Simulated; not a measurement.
# Nb2O5 (C2/m), an elastic constant from a strain scan

These are results of DFT r2SCAN, scalar-relativistic, plane waves, PAW, not measurements. Cutoff 500 eV, Γ-centred 6×6×6 k-points, Gaussian smearing of 0.05 eV. No spin polarisation. Energies are free energies at this smearing, counted from the undisturbed cell; pressure is positive in compression.

The undisturbed cell (relaxed at this level; it needn't be the usual structure):

```xyz
7
Lattice="6.4475 -1.9119 0.0077 6.4475 1.9119 0.0077 -0.0536 0.0000 3.9824" Properties=species:S:1:pos:R:3 pbc="T T T"
Nb   10.9577    0.0000    3.7306
Nb    1.8837    0.0000    0.2671
O    10.9502    0.0000    1.9563
O     1.8912    0.0000    2.0415
O     0.0000    0.0000    0.0000
O     8.8301    0.0000    0.0263
O     4.0112    0.0000    3.9714
```

The cell is strained by ε times the Voigt pattern (0, 0, 0, 0, 1, 0) (xx, yy, zz, yz, xz, xy; engineering shear) with fractional coordinates fixed. The cell holds 7 atoms in V0 = 98.18 Å³. The stress column is τ = (1/V0) dE/dε, got from the stress tensor σ (compression positive) at each point as −det(1 + εP) σ : P(1 + εP)⁻¹, with P the pattern as a tensor.

```
      ε  ΔE (meV/atom)  τ (GPa)
-0.0750         14.961   -4.570
-0.0500          6.639   -3.038
-0.0250          1.657   -1.517
 0.0000          0.000    0.003
 0.0250          1.682    1.536
 0.0500          6.740    3.092
 0.0750         15.238    4.681
 0.0875         20.803    5.491
 0.1000              ?        ?
```

Which combination of elastic constants does this scan measure, and how large is it?

For small ε, τ = τ0 + Kε with K = pᵀCp, which for this pattern is C55 in the Cartesian frame shown. The parabola through τ at ε = -0.0250, 0 and 0.0250 has slope K = 61 GPa at zero. The energies per cell, E = NΔE, of the same two points give K = 2[E(ε₊)/ε₊ − E(ε₋)/ε₋]/[(ε₊ − ε₋)V0] = 61 GPa, in agreement. These are clamped-ion values.

Predict the withheld row at ε = 0.1000 from the harmonic law, and compare.

ΔE = V0(τ0 ε + Kε²/2)/N = 26.761 meV/atom and τ = 6.11 GPa. The calculation gives 27.260 meV/atom and 6.31 GPa, a miss of 1.9 % of the harmonic energy, so the harmonic law still holds here.

Forces appear on the atoms along this scan, and letting them relax would lower the energy and soften the response.

Timing: 10 of the runs behind this (r2SCAN single point; inputs of 7 atoms) took 14 to 19 s of wall time each (median 16 s), on 2 threads of Intel Xeon Platinum 8259CL (Skylake/Cascade Lake). Launch command: `dft run input.yaml --threads 2 --pin off --max-ram 5120MiB --backend cpu --events-out ev --progress --plain --runs-dir out`. The hosts were shared, so the times are rough. The program was a development build.
